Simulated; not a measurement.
The system is CrTe2.

```xyz
3
Lattice="3.8633 0.0000 0.0000 -1.9316 3.3457 0.0000 0.0000 0.0000 6.1996" Properties=species:S:1:pos:R:3 pbc="T T T"
Te    1.9316    1.1152    4.6365
Te    0.0000    2.2305    1.5631
Cr    0.0000    0.0000    3.0998
```

The cell is a database's computed one.

Base run:

- Program: an electronic-structure code
- Functional: r2SCAN
- Potentials or basis: all-electron LAPW, scalar-relativistic
- Cutoff: 238 eV (chosen from the basis error)
- Basis error allowed: 0.002 eV/atom
- k mesh: 8 × 8 × 5
- Occupations: fermi-dirac, width 0.05 eV
- Spin: collinear spin, ferromagnetic start
- Starting moments: [0.0, 0.0, 3.0] μB

Its results: pressure 0.0 GPa; net moment 2.57 μB per cell; site moments Te -0.25; Cr +3.07 μB; largest force 0.052 eV/Å.

Q: The run is repeated on the same cell with these changes: functional from r2SCAN to LDA. What comes out?

A: Pressure -5.9 GPa; net moment 2.49 μB per cell; site moments Te -0.15; Cr +2.73 μB; largest force 0.429 eV/Å.

Caveats: a cell with one magnetic atom can't hold antiferromagnetic order, which such compounds often take.

Wall times with 3 atoms in the input: LDA band structure, 24 s; r2SCAN band structure, 39 s. They ran on 4 threads of Arm Neoverse V1. This isn't a like-for-like benchmark. The hosts were shared, so the times are rough. The program was a development build.
